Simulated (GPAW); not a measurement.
**MgB2: relaxation of cell and atoms with PBEsol**

MgB2:

```
Mg B
1.0
     3.08500    0.00000    0.00000
    -1.54250    2.67169    0.00000
     0.00000    0.00000    3.52300
Mg B
1 2
Direct
  0.00000 0.00000 0.00000
  0.66667 0.33333 0.50000
  0.33333 0.66667 0.50000
```

```json
{
 "Program": "GPAW 26.7.0",
 "Task": "relaxation of cell and atoms",
 "Functional": "PBEsol",
 "Potentials or basis": "PAW data sets generated in the run's folder for this functional",
 "Cutoff": "800 eV",
 "Basis": "pw",
 "k mesh": "7 × 7 × 6",
 "Occupations": "fermi-dirac, width 0.05 eV",
 "Spin": "no spin polarisation",
 "Target pressure": "2 GPa",
 "Maxiter": "150",
 "Optimizer": "BFGS",
 "Fmax": "0.02 eV/Å",
 "Max steps": "60",
 "Convergence": "density=1e-05 forces=0.0001"
}
```

```yaml
Relaxed_volume: 9.37 Å³/atom
Relaxed_cell: a = 3.050 Å, b = 3.050 Å, c = 3.491 Å, α = 90.00°, β = 90.00°, γ = 120.00°
Space_group_after_relaxing_to_0.05_Å: P6/mmm (No. 191)
Energy_change_on_relaxing_the_enthalpy_is_what_falls: -1.3 meV/atom
Ionic_steps: 6
Pressure_after_relaxing: 1.8 GPa
Band_gap_on_the_k_mesh: none (metal or under the smearing width)
```

Stress tensor (GPa, compression positive):
```
1.87 0.00 0.00
0.00 1.87 0.00
0.00 0.00 1.69
```

The path:
```
step  energy change (eV)  largest force (eV/Å)  pressure (GPa)  volume (Å³)
   1              0.0000                0.0000           -3.27        29.04
   2             -0.0024                0.0000           -2.58        28.91
   3             -0.0035                0.0000            2.06        28.09
   4             -0.0038                0.0000            1.93        28.11
   5             -0.0039                0.0000            1.83        28.12
   6             -0.0039                0.0000            1.81        28.11
```

Final structure:
```yaml
crystal:
  lattice:
    - [3.04962, 0.00000, 0.00000]
    - [-1.52481, 2.64105, 0.00000]
    - [0.00000, 0.00000, 3.49054]
  atoms:
    - { symbol: Mg, position: [0.00000, 0.00000, 0.00000] }
    - { symbol: B, position: [0.66667, 0.33333, 0.50000] }
    - { symbol: B, position: [0.33333, 0.66667, 0.50000] }
```

Levels at points of the mesh, in eV from the Fermi level:
```
           k point  band 4  band 5  band 6  band 7  band 8  band 9  band 10  band 11  band 12  band 13
(0.00, 0.00, 0.00)  -41.63  -12.45   -2.88    0.53    0.53    1.83     6.57     6.57     8.64    10.38
(0.00, 0.00, 0.50)  -41.64  -11.13   -7.44    0.92    0.92    6.88     6.88     8.31    10.31    10.55
```

Wall time 48 s on 1 thread of Arm Neoverse V2, with other jobs on the host, peak memory 0.26 GiB.

Caveat: the real-space grid changes only in steps as the cell moves.
